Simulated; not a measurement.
Runs of the program on YNi2B2C. Symmetry: I4/mmm, No. 139, tetragonal system. Conventional cell: a = 3.549 Å, b = 3.549 Å, c = 10.373 Å, α = 90.00°, β = 90.00°, γ = 90.00°. Y (site symmetry 4/mmm) has 4 C at 2.51 Å as nearest neighbours. Around Ni (site symmetry -4m2) lie 4 B at 2.09 Å. C (site symmetry 4/mmm) is surrounded by 2 B at 1.49 Å. Around B (site symmetry 4mm) lie 1 C at 1.49 Å. The cell is a database's computed one.

| spin | k mesh | gap on the mesh (eV) | pressure (GPa) | moment (μB) | largest force (eV/Å) |
| --- | --- | --- | --- | --- | --- |
| collinear, random start | 11 × 11 × 11 | none | 0.2 | 0.00 | 0.02 |
| collinear, ferromagnetic start | 11 × 11 × 11 | none | 0.2 | 0.00 | 0.02 |
| non-collinear, random start | 8 × 8 × 8 | none | (a) | 0.00 | 0.05 |
| collinear, ferrimagnetic start | 11 × 11 × 11 | none | 0.2 | 0.00 | 0.02 |
| collinear, antiferromagnetic start | 11 × 11 × 11 | none | 0.2 | 0.00 | 0.02 |

Alike in all rows: task single point; level PBE; potentials or basis built-in PAW; cell as given; cutoff (eV) 420; smearing fermi-dirac 0.05 eV.

Q: Estimate the missing entries.

A: (a) 0.1.

Caveats: the starting moments weren't kept.

A k mesh can miss the band edges, and the runs leave out spin-orbit coupling on Y.

A gap of «none» marks a metal or a gap under the smearing width.

Timing: 5 timed runs behind this (PBE single point; inputs of 6 atoms) took 23 s to 2.2 min of wall time each (median 2 min), on 2 threads of Arm Neoverse V2. Launch command: `dft run input.yaml --threads 2 --pin off --max-ram 5632MiB --backend cpu --events-out ev --progress --plain --runs-dir out`. The hosts were shared, so the times are rough. The program was a development build.
